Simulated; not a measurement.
**Relaxed lattice of TiSi against the functional**

Method: plane-wave DFT with PAW (420 eV, 500 eV for r²SCAN). Each run relaxes cell and atoms to zero pressure from this start:

```yaml
crystal:
  lattice:
    - [3.79895, 0.00000, 0.00000]
    - [0.00000, 1.80670, 2.13948]
    - [0.00000, -1.80670, 2.13948]
  atoms:
    - { symbol: Ti, position: [0.00000, 0.04484, 0.04484] }
    - { symbol: Si, position: [0.50000, 0.55666, 0.55666] }
```

| Property | Result |
| --- | --- |
| Γ-centred k-mesh | 12×16×16 |
| occupation rule | Gaussian smearing, 0.1 eV |
| spin treatment | unpolarised |

Lengths are those of the conventional cell, space group Cmmm.

Problem. Order by relaxed volume, smallest first.
A. r2SCAN
B. PBEsol
C. LDA
D. PBE

Solution. C (13.76 Å³/atom), B (14.13 Å³/atom), A (14.38 Å³/atom), D (14.61 Å³/atom).

```tsv
functional	a (Å)	b (Å)	c (Å)	volume (Å³/atom)	gap on mesh (eV)
LDA	3.572	4.088	3.769	13.76	metal
PBEsol	3.606	4.132	3.793	14.13	metal
PBE	3.639	4.205	3.818	14.61	metal
r2SCAN	3.633	4.153	3.813	14.38	metal
```

Cost: 4 runs of about 3.4 core-minutes in all, on AMD EPYC 9R45 (Zen 5) (shared hosts).